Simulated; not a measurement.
# Te2Pd (Merenskyite) under changes of volume

One of the cells (24.111 Å³/atom); the others are scaled copies at fixed shape and fractional positions:

```
Te Pd
1.0
     4.03650    0.00000    0.00000
    -2.01825    3.49571    0.00000
     0.00000    0.00000    5.12620
Te Pd
2 1
Direct
  0.66667 0.33333 0.75000
  0.33333 0.66667 0.25000
  0.00000 0.00000 0.00000
```

| Item | Value |
| --- | --- |
| Program | unnamed code |
| Functional | LDA |
| Potentials or basis | all-electron LAPW, scalar-relativistic |
| Cutoff | 265 eV (chosen from the basis error) |
| Basis error allowed | 0.002 eV/atom |
| k mesh | 8 × 8 × 5 |
| Occupations | fermi-dirac, width 0.05 eV |
| Spin | no spin polarisation |

| volume (Å³/atom) | energy over the lowest point (meV/atom) | pressure (GPa) | largest force (eV/Å) |
| --- | --- | --- | --- |
| 22.664 | 33.85 | 7.6 | 1.216 |
| 23.147 | 15.22 | 4.9 | 0.977 |
| 23.629 | 4.23 | 2.5 | 0.759 |
| 24.111 | 0.00 | 0.3 | 0.559 |
| 24.593 | ? | ? | ? |
| 25.075 | 9.08 | -3.2 | 0.212 |
| 25.558 | 21.04 | -4.7 | 0.060 |

Q: What does the run at 24.593 Å³/atom give?

A: Energy over the lowest point 1.84 meV/atom; pressure -1.5 GPa; largest force 0.378 eV/Å.

Worked out: A Birch-Murnaghan fit of order 3 (a polynomial in V^(-2/3)) to the other rows has its minimum at 24.20 Å³/atom with B0 = V·E''(V) = 98 GPa and B' = 4.9 at fixed shape and positions, which overstates the stiffness. It gives 1.86 meV/atom at 24.593 Å³/atom, against the run's 1.84, and -dE/dV = -1.5 GPa, against -1.5.

Energies are extrapolated to zero smearing.

Caveats: the cell's inner coordinates are idealised or old, which leaves forces on the atoms.

Cost: 7 timed runs behind this (LDA single point; inputs of 3 atoms) took 16 to 18 s of wall time each (median 17 s), on 2 threads of Arm Neoverse V1. Launch command: `dft run input.yaml --threads 2 --pin off --max-ram 8192MiB --backend cpu --events-out ev --progress --plain --runs-dir out`. The hosts were shared with other jobs. The program was a development build.
